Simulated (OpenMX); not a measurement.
The system is MnPt3.

```
CELL_PARAMETERS angstrom
3.90000 0.00000 0.00000
0.00000 3.90000 0.00000
0.00000 0.00000 3.90000
ATOMIC_POSITIONS crystal
Pt 0.50000 0.50000 0.00000
Pt 0.50000 0.00000 0.50000
Pt 0.00000 0.50000 0.50000
Mn 0.00000 0.00000 0.00000
```

- Program: OpenMX 3.8.5
- Task: single point
- Functional: PBE
- Potentials or basis: OpenMX 2013 PBE set, Pt7.0-s3p2d2f1, Mn6.0-s3p2d2, grid cutoff 400 Ry
- k mesh: 7 × 7 × 7
- Occupations: fermi-dirac, width 0.05 eV
- Spin: collinear spin, ferromagnetic start
- Starting moments: [0.0, 0.0, 0.0, 4.0] μB

On this cell: pressure 7.0 GPa; largest force zero by symmetry; net moment 4.21 μB per cell; site moments Pt +0.08; Mn +3.98 μB; band gap on the k mesh none (metal or under the smearing width).

The same run follows on a disturbed copy (atoms moved at random, drawn with an rms of 0.05 Å):

```
Pt Mn
1.0
     3.90000    0.00000    0.00000
     0.00000    3.90000    0.00000
     0.00000    0.00000    3.90000
Pt Mn
3 1
Cartesian
  1.9698 1.9245 0.0136
  1.9633 -0.0572 1.9650
  -0.0231 1.9554 1.9807
  -0.0026 -0.0211 0.0471
```

Task: What changes?

Result: The energy (extrapolated to zero smearing) moves by +10.2 meV/atom; pressure 7.4 GPa; largest force 0.910 eV/Å; net moment 4.21 μB per cell; site moments Pt +0.08; Mn +3.98 μB; band gap on the k mesh none (metal or under the smearing width).

Forces in eV/Å, atoms in the order of the input:
```
Pt  -0.448 -0.280  0.158
Pt  -0.372  0.791  0.102
Pt   0.675 -0.607 -0.068
Mn   0.145  0.081 -0.183
```

Caveats: the basis of atomic orbitals isn't converged, which shifts pressures, moduli and gaps.

Two timed runs behind this (PBE single point; inputs of 4 atoms) took 13 min of wall time each, on one thread of Arm Neoverse V2. Launch command: `openmx MnPt3.dat -nt 1 > MnPt3.std`. The hosts were shared, so the times are rough.
